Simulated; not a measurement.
# AlGaN2: work and stress of cleavage

All numbers below come from DFT r2SCAN, scalar-relativistic, plane waves, PAW. Settings: plane waves to 500 eV, k-mesh 8×8×3 (Γ-centred), Gaussian smearing 0.05 eV. No spin polarisation. Energies are free energies at this smearing, counted from the undisturbed cell; pressure is positive in compression.

Zero of the scan (as given, not relaxed at this level; it stands at -0.4 GPa, and it needn't be the usual structure):

```
Al Ga N
1.0
    -3.14528    0.00000    0.00000
    -1.57264   -2.72389    0.00000
     0.00000    0.00000   10.19379
Al Ga N
2 2 4
Cartesian
  0.0000 0.0000 3.5411
  0.0000 0.0000 8.6380
  -3.1453 -1.8159 0.9820
  -3.1453 -1.8159 6.0789
  -3.1453 -1.8159 9.2116
  -3.1453 -1.8159 4.1147
  0.0000 0.0000 1.6497
  0.0000 0.0000 6.7465
```

The cut lies on the cell's a–b face, a (0 0 1) plane (indices in the standard cell, whose axes needn't be the Cartesian ones shown) of area 8.57 Å², between layers 1.96 Å apart. Vector c is lengthened by d along the normal with the atoms' Cartesian places fixed: one unrelaxed cut a cell. The traction is positive where the two halves pull on each other.

| d (Å) | energy (J/m²) | traction (GPa) |
| --- | --- | --- |
| -0.30 | 1.80 | -154.0 |
| -0.15 | 0.34 | -51.9 |
| 0.00 | 0.00 | 0.8 |
| 0.25 | 0.56 | 36.3 |
| 0.50 | 1.60 | 44.5 |
| 0.75 | 2.70 | 42.8 |
| 1.00 | 3.71 | 37.8 |
| 1.50 | 5.30 | 25.9 |
| 2.00 | 6.32 | 14.7 |
| 3.00 | 7.05 | 2.5 |
| 4.50 | 7.21 | 0.4 |
| 6.00 | 7.25 | 0.2 |

Question: What are the work of separation and the cleavage stress, and do they fit the universal binding curve?

Answer: The energy levels off near W ≈ 7.25 J/m² (the traction is down to 0.2 GPa), the energy of the two unrelaxed faces, 3.62 J/m² each on average. The largest sampled traction is 44.5 GPa at d = 0.50 Å, and a parabola through it and its two neighbours peaks at σ_max ≈ 45.0 GPa, d ≈ 0.58 Å. The curve E = W[1 − (1 + d/ℓ)exp(−d/ℓ)] peaks in traction at d = ℓ with σ_max = W/(eℓ); with 1 J/m² per Å = 10 GPa this W and σ_max give ℓ = 0.59 Å. A parabola through that curve at the same three d peaks at 0.61 Å, against 0.58 Å here, a fair fit. The cut parts unlike faces (N and Ga); in an ionic crystal that makes them polar, and the energy then depends on the thickness of the slab. The opened faces are metallic here, and spin polarisation, left out, could lower W. Real crystals break at far lower stress, because cracks concentrate it, and on the plane of lowest W, which needn't be this one.

The cut is rigid; relaxing the faces lowers these energies and usually the stresses.

The gap closes along the scan, which can put kinks into the curve.

Timing: 12 of the runs behind this (r2SCAN single point; inputs of 8 atoms) took 5.7 to 18 s of wall time each (median 9.8 s), on 2 threads of Arm Neoverse V1 or Intel Xeon Platinum 8488C (Sapphire Rapids). Launch command: `dft run input.yaml --threads 2 --pin off --max-ram 5120MiB --backend cpu --events-out ev --progress --plain --runs-dir out`. The hosts were shared, and the program was a development build.
